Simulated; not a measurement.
# MnNi3: equation of state with LDA

The system is MnNi3.

```
CELL_PARAMETERS angstrom
3.59300 0.00000 0.00000
0.00000 3.59300 0.00000
0.00000 0.00000 3.59300
ATOMIC_POSITIONS crystal
Ni 0.50000 0.50000 0.00000
Ni 0.50000 0.00000 0.50000
Ni 0.00000 0.50000 0.50000
Mn 0.00000 0.00000 0.00000
```

* Program: an electronic-structure code
* Task: equation of state
* Functional: LDA
* Potentials or basis: all-electron LAPW, scalar-relativistic
* Basis error allowed: 0.002 eV/atom
* k mesh: 7 × 7 × 7
* Occupations: fermi-dirac, width 0.05 eV
* Spin: collinear spin, ferromagnetic start
* Starting moments: [1.0, 1.0, 1.0, 4.0] μB

```yaml
Equilibrium_volume: "10.33 Å³/atom (rough: see the caveat)"
Bulk_modulus: 242 GPa (rough)
```

Energy against volume, from the lowest point:
| volume (Å³/atom) | energy (meV/atom) |
| --- | --- |
| 10.900 | 0.00 |
| 11.132 | 19.03 |
| 11.364 | 42.91 |
| 11.596 | 70.96 |
| 11.828 | 102.63 |
| 12.060 | 137.43 |
| 12.292 | 174.90 |

All runs of the series together: 42 s on 4 threads of Intel(R) Xeon(R) 6975P-C (Granite Rapids) (shared host).

Caveat: the minimum lies near or beyond the end of the volumes run.
